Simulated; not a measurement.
## Charge transition levels of the Fe on the Al site in AlN, term by term

The calculation used DFT PBE, scalar-relativistic, plane waves, PAW. Run with 420 eV cutoff, 2×2×2 k-mesh, Gaussian smearing of 0.01 eV, collinear spin.

Host crystal, relaxed:

```
CELL_PARAMETERS angstrom
3.13021 0.00000 0.00000
-1.56510 2.71084 0.00000
0.00000 0.00000 5.01804
ATOMIC_POSITIONS crystal
Al 0.66667 0.33333 0.49923
Al 0.33333 0.66667 0.99923
N 0.66667 0.33333 0.88077
N 0.33333 0.66667 0.38077
```

The Fe on the Al site was set at (0.667, 0.333, 0.499) of the host cell, in a supercell of 16 sites (170 Å³), relaxed at fixed cell in each charge q, from a start with the atoms near it displaced at random. The host's Kohn–Sham gap is 4.03 eV and its static dielectric constant 8.8 (mean). For each charge: the supercell's free energy over the neutral one with q electrons exchanged at the valence band top, F(q) − F(0) + qE_v; the image-charge term; and the term that aligns the potential far from the defect with the host's.

```tsv
q	F(q) − F(0) + qE_v (eV)	image charge (eV)	alignment (eV)
0	0.000	0.000	0.000
-1	2.980	0.416	-0.434
```

Problem. Add the terms and find the levels between neighbouring charges, ε(q/q′) = [A(q′) − A(q)]/(q − q′), with and without the two corrections.

Solution. A(q): 0.000 eV for 0, 2.961 eV for -1.
| level | corrected (eV over E_v) | uncorrected (eV) |
| --- | --- | --- |
| (0/-1) | 2.96 | 2.98 |

As a check, a point charge in a simple cubic cell of this volume has q²αe²/(2εL) = 0.418 q² eV (e² = 14.40 eV Å, α = 2.837, L = 5.54 Å); the shape of the real cell and the anisotropy of ε can change it somewhat. The term grows as q², so it pushes donor levels down and acceptor levels up. The program doubts the alignment for q = -1, so levels beside it are uncertain by about that term.

Problem. Which of these charges is lowest with the Fermi level at the valence band top, at mid-gap and at the conduction band bottom?

Solution. The line A(q) + qE_F that lies lowest gives the charge: 0 at E_F = 0.00 eV, 0 at E_F = 2.02 eV, -1 at E_F = 4.03 eV. In charge -1 the cell has partly filled levels, from a carrier spread over the host's bands, a defect level that the small cell broadens into a band, or a degenerate defect level, so the levels beside it are doubtful. Charges beyond those computed could lie lower near the band edges.

Problem. The neutral defect forms at 3.88 eV with atoms taken from and returned to the elements. What are the formation energies at those three Fermi levels, and what share of sites would hold the defect at 1200 K with E_F at mid-gap, if the host still stood at that temperature?

Solution. E_f = E_f(0) + A(q) + qE_F = 3.88, 3.88, 2.81 eV. In the dilute limit the share is exp(−E_f/k_BT) = exp(−3.884/0.1034) = 4.9×10⁻¹⁷, leaving out degeneracy and vibrational entropy. Both elements stand at their elemental potentials, a limit that the host or competing compounds often put out of reach. The small cell and the narrow Kohn–Sham gap leave errors of tenths of an eV or more, which change the share by orders of magnitude.

Cost: 3 runs of about 2.7 core-minutes in all, on Intel Xeon Processor @ 2.70GHz (shared hosts).